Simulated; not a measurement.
CO on a (001) slab of MoS₂ (R3m (No. 160)), 3 planes, outer planes S (top) and S (bottom), 1 a cell of 34.4 Å², relaxed and still whole (its atoms last):

```
CELL_PARAMETERS angstrom
6.30590 0.00000 0.00000
-3.15295 5.46107 0.00000
0.00000 0.00000 21.12723
ATOMIC_POSITIONS crystal
S 0.66667 0.33333 0.37866
S 0.66667 0.83333 0.37866
S 0.16667 0.33333 0.37866
S 0.16667 0.83333 0.37866
Mo 0.33346 0.16665 0.45286
Mo 0.33325 0.66673 0.45280
Mo 0.83330 0.16671 0.45296
Mo 0.83335 0.66654 0.45286
S 0.66661 0.33338 0.52719
S 0.66628 0.83286 0.52697
S 0.16712 0.33370 0.52698
S 0.16670 0.83330 0.52713
C 0.89318 0.10521 0.66842
O 0.98801 0.00841 0.68936
```

Method: DFT PBE+D3(BJ), scalar-relativistic, plane waves, PAW. Settings: cutoff 420 eV, Γ-centred mesh 3×3×1 on the computed 14-atom cell, Gaussian smearing of 0.05 eV; no spin polarisation. The cell repeats along c with a dipole correction in the vacuum.

It binds with 0.15 eV a molecule against the clean slab and the free molecule (no zero-point or thermal terms); its shortest contact is C–S 3.39 Å. Take first-order desorption with no barrier to adsorption, no reaction on the face and an assumed prefactor of 10^13 s⁻¹.

Task: How long does a molecule stay at 300 K?

Result: τ = ν⁻¹·exp(E/k_BT) with k_BT = 0.0259 eV: E/k_BT = 5.8, so τ ≈ 3×10^-11 s. At about one hit a site a second (10⁻⁶ mbar) the coverage is near τ × 1 s⁻¹, so a layer needs more than atmospheric pressure.

Task: Where does its peak lie in a desorption experiment heated at 1 K/s?

Result: The peak obeys E/(k_B·T_p²) = (ν/β)·exp(−E/k_BT_p). Solving gives T_p ≈ 57 K (E/k_BT_p = 30.6). An error of 0.1 eV in E moves it by about 38 K, and larger molecules have larger prefactors, which lowers it.

Task: Is this physisorption or chemisorption?

Result: The tightest contact, C–S 3.39 Å, is 1.87 times the sum of covalent radii, and deformation and lateral interaction add up to 0.00 eV; under 0.01 e cross the plane between them. This is physisorption.

Wall times, where recorded: PBE+D3(BJ) single point (3 runs, 2 to 14 atoms), 2.3 to 11 s each on 4 threads; PBE+D3(BJ) cell relaxation (3 atoms), 31 s on one thread; PBE+D3(BJ) relaxation (5 runs, 2 to 14 atoms), 11 s to 5.2 min each on 1 to 4 threads. They ran on various Arm Neoverse and Intel Xeon processors (where recorded). Launch command of the longest: `dft run input.yaml --threads 4 --pin off --max-ram 10240MiB --backend cpu --events-out ev --progress --plain --runs-dir out`. The times give a sense of scale, and aren't a controlled comparison. Some hosts were shared with other jobs. The program was a development build.
